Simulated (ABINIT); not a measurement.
# CSO (R3m) in ABINIT: relaxation of cell and atoms with PBEsol

Aim: the relaxation of cell and atoms of CSO with PBEsol.

All numbers are computed with ABINIT 10.8.3 (patched build); they aren't measurements. Logs are shortened: lines on timing, memory, paths and dates and some standing lists are left out, and cuts for length are marked. The log counts tension as positive stress, the text compression.

**1. The crystal as given**

It takes space group R3m (No. 160, trigonal). Conventional cell: a = 6.588 Å, b = 6.588 Å, c = 6.071 Å, α = 90.00°, β = 90.00°, γ = 120.00°. Around S (site symmetry 3m) lie 1 C at 1.56 Å. O (site symmetry 3m) is surrounded by 1 C at 1.18 Å. Around C (site symmetry 3m) lie 1 O at 1.18 Å.

The cell comes from a database or a generator and needn't be the stable form of this composition.

**2. Relaxation of cell and atoms, PBEsol**

File run.abi:

```
# Pseudopotentials
pp_dirpath "./"
pseudos "S.upf, O.upf, C.upf"

# Structure
acell 3*1.0 Angstrom
rprim
     3.2939890256     1.9017854506     2.0235195782
    -3.2939890256     1.9017854506     2.0235195782
     0.0000000000    -3.8035709013     2.0235195782
ntypat 3
znucl 16 8 6
natom 3
typat 1 2 3
xred
     0.5410040000     0.5410040000     0.5410040000
     0.9914930000     0.9914930000     0.9914930000
     0.7977030000     0.7977030000     0.7977030000
chkprim 0
chksymtnons 0
tolsym 1.0e-6

# Plane-wave basis
ecut 1142.878222 eV

# k points
kptopt 1
ngkpt 7 7 7
nshiftk 1
shiftk 0.0 0.0 0.0

# Exchange and correlation
ixc -116133

# Bands and occupations
nband 12
occopt 3
tsmear 0.05 eV

# SCF cycle
nstep 100
tolvrs 1.0e-10

# Output
iomode 3
prtwf 0
prtden 0
prteig 0
prtebands 0
enunit 1

# Relaxation
ionmov 2
ntime 60
tolmxf 0.0002
optcell 2
dilatmx 1.08
ecutsm 0.5
```

Potentials or basis: PseudoDojo NC SR PBEsol v0.4.1 standard.

The run is started by

```
$ mpirun --bind-to none -np 4 abinit run.abi > log 2>&1
```

run.abo:

```text
.Version 10.8.3 of ABINIT
 Symmetries : space group R3 m (#160); Bravais hR (rhombohedral)
================================================================================
 Values of the parameters that define the memory need of the present run
     intxc =       0    ionmov =       2      iscf =       7    lmnmax =       6
     lnmax =       6     mgfft =      54  mpssoang =       3    mqgrid =    3001
     natom =       3  nloc_mem =       1    nspden =       1   nspinor =       1
    nsppol =       1      nsym =       6    n1xccc =    2501    ntypat =       3
    occopt =       3   xclevel =       2
       mpw =        8435          nfft =      157464          nkpt =          44
================================================================================
================================================================================

--------------------------------------------------------------------------------
------------- Echo of variables that govern the present computation ------------
--------------------------------------------------------------------------------
 -outvars: echo values of preprocessed input variables --------
            acell      1.8897261259E+00  1.8897261259E+00  1.8897261259E+00 Bohr
              amu      3.20660000E+01  1.59994000E+01  1.20110000E+01
          chkprim           0
      chksymtnons           0
          dilatmx      1.08000000E+00
             ecut      4.20000000E+01 Hartree
           ecutsm      5.00000000E-01 Hartree
           enunit           1
           ionmov           2
              ixc     -116133
         kptrlatt        7    0    0      0    7    0      0    0    7
          kptrlen      5.69910625E+01
            natom           3
            nband          12
            ngfft          54      54      54
             nkpt          44
            nstep         100
             nsym           6
            ntime          60
           ntypat           3
           occopt           3
          optcell           2
           prtden           0
        prtebands           0
           prteig           0
            prtwf           0
            rprim      3.2939890256E+00  1.9017854506E+00  2.0235195782E+00
                      -3.2939890256E+00  1.9017854506E+00  2.0235195782E+00
                       0.0000000000E+00 -3.8035709013E+00  2.0235195782E+00
          spgroup         160
           tolmxf      2.00000000E-04
           tolsym      1.00000000E-06
           tolvrs      1.00000000E-10
           tsmear      1.83746611E-03 Hartree
            typat      1  2  3
           xangst     -7.1305947445E-17 -5.4100597526E-11  3.2841965577E+00
                       6.1499139718E-17 -9.9149541113E-11  6.0189164914E+00
                       1.6834535634E-16 -7.9769947503E-11  4.8425029143E+00
            xcart     -1.3474871182E-16 -1.0223531257E-10  6.2062320376E+00
                       1.1621653105E-16 -1.8736547821E-10  1.1374103744E+01
                       3.1812661805E-16 -1.5074335386E-10  9.1510042719E+00
             xred      5.4100400000E-01  5.4100400000E-01  5.4100400000E-01
[... 1348 lines left out ...]
 rms dE/dt=  1.4385E-04; max dE/dt=  2.0763E-04; dE/dt below (all hartree)
    1      -0.000121077899     -0.000121077899     -0.000121077899
    2       0.000207631875      0.000207631875      0.000207631875
    3      -0.000065645500     -0.000065645500     -0.000065645500

 cartesian coordinates (angstrom) at end:
    1     -0.00000000000000    -0.00000000005273     3.20127759218449
    2     -0.00000000000000    -0.00000000009768     5.92950244387632
    3     -0.00000000000000    -0.00000000007847     4.76343112237229

 cartesian forces (hartree/bohr) at end:
    1      0.00000000000000    -0.00000000000000     0.00003409199561
    2     -0.00000000000000     0.00000000000000    -0.00005342538430
    3     -0.00000000000000    -0.00000000000000     0.00001933338869
 frms,max,avg= 2.2086486E-05 5.3425384E-05   0.000E+00  0.000E+00 -1.856E-06 h/b

 cartesian forces (eV/Angstrom) at end:
    1      0.00000000000000    -0.00000000000000     0.00175308089972
    2     -0.00000000000000     0.00000000000000    -0.00274724371825
    3     -0.00000000000000    -0.00000000000000     0.00099416281853
 frms,max,avg= 1.1357328E-03 2.7472437E-03   0.000E+00  0.000E+00 -9.542E-05 e/A
 length scales=  8.045991357766  8.045991357766  8.045991357837 bohr
              =  4.257755262764  4.257755262764  4.257755262801 angstroms
 Fermi (or HOMO) energy (eV) =   0.12332   Average Vxc (eV)=  -7.02272
 Eigenvalues (   eV  ) for nkpt=  44  k points:
 kpt#   1, nband= 12, wtk=  0.00292, kpt=  0.0000  0.0000  0.0000 (reduced coord)
 -23.82427  -15.90607   -9.06859   -6.83533   -6.83533   -6.61229   -2.69599   -2.69599
   2.33714    2.33714    3.04680    5.96985
 prteigrs : prtvol=0 or 1, do not print more k-points.

--- !EnergyTerms
iteration_state     : {dtset: 1, itime: 12, icycle: 1, }
comment             : Components of total free energy in Hartree
kinetic             :  1.87367953416364E+01
hartree             :  1.27727504499762E+01
xc                  : -9.23331817597108E+00
Ewald energy        : -1.63564189375041E+01
psp_core            :  6.24906192974711E-01
local_psp           : -3.87779360678453E+01
non_local_psp       : -1.24310247128530E+00
internal            : -3.34763236680185E+01
'-kT*entropy'       :  1.25327081198538E-15
total_energy        : -3.34763236680185E+01
total_energy_eV     : -9.10937173425927E+02
band_energy         : -5.52595514359381E+00
...

 rms coord change=  2.9999E-03   atom, delta coord (reduced):
     1       -0.004117309547     -0.004117309547     -0.004117309547
     2        0.002944642927      0.002944642927      0.002944642927
     3        0.001172666620      0.001172666620      0.001172666620

 Cartesian components of stress tensor (hartree/bohr^3)
  sigma(1 1)=  4.40051070E-07  sigma(3 2)=  2.08423968E-14
  sigma(2 2)=  4.40051076E-07  sigma(3 1)=  0.00000000E+00
  sigma(3 3)= -1.12827782E-07  sigma(2 1)=  0.00000000E+00

-Cartesian components of stress tensor (GPa)         [Pressure= -7.5247E-03 GPa]
- sigma(1 1)=  1.29467495E-02  sigma(3 2)=  6.13204486E-10
- sigma(2 2)=  1.29467496E-02  sigma(3 1)=  0.00000000E+00
- sigma(3 3)= -3.31950795E-03  sigma(2 1)=  0.00000000E+00

== END DATASET(S) ==============================================================
================================================================================

 -outvars: echo values of variables after computation  --------
            acell      8.0459913578E+00  8.0459913578E+00  8.0459913578E+00 Bohr
           etotal     -3.3476323668E+01
            fcart      2.7430617847E-21 -1.1321708068E-22  3.4091995607E-05
                      -2.5740279949E-21  1.3286440099E-21 -5.3425384299E-05
                      -1.6903378972E-22 -1.2154269292E-21  1.9333388692E-05
            rprim      7.6587686609E-01  4.4217921480E-01  4.6680849177E-01
                      -7.6587686609E-01  4.4217921480E-01  4.6680849177E-01
                       0.0000000000E+00 -8.8435842961E-01  4.6680849177E-01
           strten      4.4005107014E-07  4.4005107613E-07 -1.1282778190E-07
                       2.0842396834E-14  0.0000000000E+00  0.0000000000E+00
           xangst     -2.3469523981E-17 -5.2734874791E-11  3.2012775922E+00
                      -1.7991790898E-15 -9.7677218698E-11  5.9295024439E+00
                      -1.2610672735E-17 -7.8470008458E-11  4.7634311224E+00
             xred      5.3688669045E-01  5.3688669045E-01  5.3688669045E-01
                       9.9443764293E-01  9.9443764293E-01  9.9443764293E-01
                       7.9887566662E-01  7.9887566662E-01  7.9887566662E-01
 Calculation completed.
```

It took 8.3 min on 4 MPI ranks of Arm Neoverse V1, shared host; peak memory 0.52 GiB.

What came out:

```yaml
Free_energy: -910.9372 eV
Relaxed_volume: 24.40 Å³/atom
Relaxed_cell: a = 4.258 Å, b = 4.258 Å, c = 4.258 Å, α = 99.97°, β = 99.97°, γ = 99.97°
Space_group_after_relaxing_to_0.05_Å: R3m (No. 160)
Energy_gained_by_relaxing: 2.0 meV/atom
Ionic_steps: 12
Pressure_after_relaxing: 0.0 GPa
Band_gap_on_the_k_mesh: 4.86 eV, indirect (least direct gap 5.00 eV)
Valence_electrons_inside_the_program's_atomic_spheres: S 4.04; O 6.55; C 5.10
```

Forces in eV/Å, atoms in the order of the input:
```
S    0.000  0.000  0.002
O    0.000  0.000 -0.003
C    0.000  0.000  0.001
```

The path:
| step | energy change (eV) | largest force (eV/Å) | pressure (GPa) | volume (Å³) |
| --- | --- | --- | --- | --- |
| 1 | 0.0000 | 1.0518 | -0.71 | 76.06 |
| 2 | 0.0023 | 1.3268 | 0.74 | 75.89 |
| 3 | -0.0052 | 0.0373 | -0.08 | 75.97 |
| 4 | -0.0052 | 0.0109 | -0.05 | 75.95 |
| 5 | -0.0052 | 0.0258 | -0.04 | 75.93 |
| 6 | -0.0053 | 0.0711 | 0.00 | 75.80 |
| 7 | -0.0054 | 0.1243 | 0.05 | 75.50 |
| 8 | -0.0055 | 0.1815 | 0.11 | 74.80 |
| 9 | -0.0058 | 0.1874 | 0.14 | 73.83 |
| 10 | -0.0059 | 0.1082 | 0.09 | 73.16 |
| 11 | -0.0060 | 0.0178 | 0.00 | 73.12 |
| 12 | -0.0060 | 0.0027 | -0.01 | 73.21 |

Final structure:
```xyz
3
Lattice="3.2609 1.8827 1.9876 -3.2609 1.8827 1.9876 0.0000 -3.7654 1.9876" Properties=species:S:1:pos:R:3 pbc="T T T"
S     0.0000    0.0000    3.2013
O     0.0000    0.0000    5.9295
C     0.0000    0.0000    4.7634
```

Caveat: an odd mesh through Γ misses points on the zone boundary, where band edges often lie.

**3. The reference run**

An earlier run on the cell as given: functional PBEsol; potentials or basis PseudoDojo NC SR PBEsol v0.4.1 standard; cutoff 1143 eV; k mesh 7 × 7 × 7; occupations fermi-dirac, width 0.05 eV; no spin polarisation.

* Pressure: -0.7 GPa
* Largest force: 1.051 eV/Å
* Band gap on the k mesh: 4.90 eV, indirect (least direct gap 5.03 eV)
* Valence electrons inside the program's atomic spheres: S 4.03; O 6.52; C 5.09
